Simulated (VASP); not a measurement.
Runs of VASP 6.6.1 on TaP. Symmetry: I4_1md, No. 109, tetragonal system. The conventional cell has a = 3.312 Å, b = 3.312 Å, c = 11.278 Å, α = 90.00°, β = 90.00°, γ = 90.00°. Ta (site symmetry 2mm) is surrounded by 6 P at 2.51 to 2.52 Å. P (site symmetry 2mm) has 6 Ta at 2.51 to 2.52 Å as nearest neighbours. The cell is a database's computed one.

```tsv
task	level	potentials or basis	spin	cell	k mesh	cutoff (eV)	k mesh for the DOS	occupations for the DOS	pressure (GPa)	largest force (eV/Å)
band structure	PBE	VASP PAW PBE potentials, release 64 (Ta_pv, P)	SOC, no magnetisation	I4_1md, 15.46 Å³/atom	8 × 8 × 8	520	-	-	(a)	0.01
relaxation of cell and atoms	PBEsol	VASP PAW PBE potentials, release 64 (Ta_pv, P)	off	relaxed	16 × 16 × 16	600	-	-	0.0	-
band structure	PBE	VASP PAW PBE potentials, release 64 (Ta_pv, P)	off	I4_1md, 15.46 Å³/atom	16 × 16 × 16	520	-	-	5.9	0.01
band structure	LDA	VASP PAW LDA potentials, release 64 (Ta_pv, P)	off	I4_1md, 15.46 Å³/atom	16 × 16 × 16	520	-	-	-3.5	0.01
```

Alike in all rows: smearing methfessel-paxton 0.1 eV.

Q: Estimate the missing entries.

A: (a) 6.1.

Caveats: the PAW data sets were made with another functional, which shifts forces and pressure a little (some runs).

Wall-clock times with 4 atoms in the input: LDA band structure, 18 min; PBE band structure, 19 min; PBEsol cell relaxation, 40 min; PBE band structure with spin-orbit coupling, 45 min. They ran on 2 MPI ranks of Intel Xeon Platinum 8175M (Skylake/Cascade Lake). Each time covers all that its run computed. The hosts were shared with other jobs, which can slow a run.
